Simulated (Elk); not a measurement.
An Elk run on SmBi with settings drawn from a wide range, so not all are converged; totals and levels move with the basis, and no second program has checked them. Theory: DFT, AM05, all-electron APW+lo, Dirac cores, scalar-relativistic bands in Elk 11.2.3 with local patches. Elk's input is in atomic units.

Command: `OMP_NUM_THREADS=1 elk` The run took 0.02 s on 1 thread of Arm Neoverse V1 (shared host), peak memory 0.03 GiB.

```
tasks
  0
  110
  115
  15
  195

xctype
  30

rgkmax
  6

gmaxvr
  16

lmaxapw
  9

lmaxo
  5

lmaxi
  4

nrmtscf
  1

nempty
  4

epspot
  1e-06

epsengy
  0.0001

maxscl
  100

swidth
  0.0005

stype
  1

lradstp
  4

mixtype
  3

hmaxvr
  4

reducebf
  0.5

spinpol
  .true.

tforce
  .false.

sppath
  './'

avec
  0.00000000000 5.92997615681 5.92997615681
  5.92997615681 0.00000000000 5.92997615681
  5.92997615681 5.92997615681 0.00000000000

atoms
  2
  'Sm.in'
  1
  0.000000000000 0.000000000000 0.000000000000   0.000 0.000 -1.000
  'Bi.in'
  1
  0.500000000000 0.500000000000 0.500000000000   0.000 0.000 0.000

ngridk
  7 7 7
```

Muffin-tin radii in the species files: Bi 2.64, Sm 2.64 bohr.

The geometry is COD entry 9008715, unchecked; take it as a test cell. The listed cell was then made from it by scaling, straining or moving an atom.

Q: What does the run give?

A: It refused before any iteration.
```
Error(init0): requested spin-polarised run with spin-unpolarised
 exchange-correlation functional
```
